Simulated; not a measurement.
**Polymorphs of Sn₄Pt**

These are results of an electronic-structure code, DFT PBE, scalar-relativistic, plane waves, PAW, not measurements. All cells share a 420 eV cutoff and Γ-centred k meshes spaced at most 0.3 Å⁻¹ (0.19 for metals, 2π included).

These are static lattice energies at zero pressure. Only the structures computed here compete, so a lower one can exist. The k mesh leaves about 4 meV/atom of noise in metals. Spin–orbit coupling is left out. No run is spin-polarised.

```tsv
#	started from	space group	atoms	V (Å³/atom)	ΔE (meV/atom)	gap on mesh (eV)
1	database cell	Ccce (No. 68)	10	24.8	0	0.00
2	sites of a reported SiF4 cell, changed	Im-3m (No. 229)	5	27.8	291	0.00
```

The lowest structure: Space group Ccce (No. 68), orthorhombic, a = 6.533 Å, b = 11.672 Å, c = 6.503 Å. Around Sn lie 2 Pt at 2.83–2.84 Å and 2 Sn at 3.08–3.10 Å (next Sn at 3.30 Å); Pt is coordinated by 8 Sn at 2.83–2.84 Å. Its energy against the elements is -0.27 eV/atom. The zero of energy is the lowest elemental structures computed at the same level; no fitted shifts are applied.

```
Sn Pt
1.0
     3.26634   -5.83599    0.00000
     3.26634    5.83599    0.00000
     0.00000    0.00000    6.50260
Sn Pt
8 2
Direct
  0.20721 0.45817 0.16726
  0.54183 0.79280 0.83274
  0.70720 0.95817 0.33274
  0.04183 0.29280 0.66726
  0.29280 0.04183 0.33274
  0.95817 0.70720 0.66726
  0.79280 0.54183 0.16726
  0.45817 0.20721 0.83274
  0.00000 0.00000 0.00000
  0.50000 0.50000 0.50000
```

The second: Space group Im-3m (No. 229), cubic, a = 6.524 Å. Sn has 2 Pt at 2.82 Å and 6 Sn at 3.26 Å; Pt has 8 Sn at 2.82 Å.

Cost: 6 of the runs behind this took 4.2 s to 8 min of wall time each (median 14 s), on 1 to 4 threads of Arm Neoverse V1 or Intel Xeon 6975P-C (Granite Rapids), where recorded. Launch command of the longest: `dft run input.yaml --threads 1 --pin off --max-ram 2560MiB --backend cpu --events-out ev --progress --plain --runs-dir out`. Some hosts were shared, and the program was a development build.
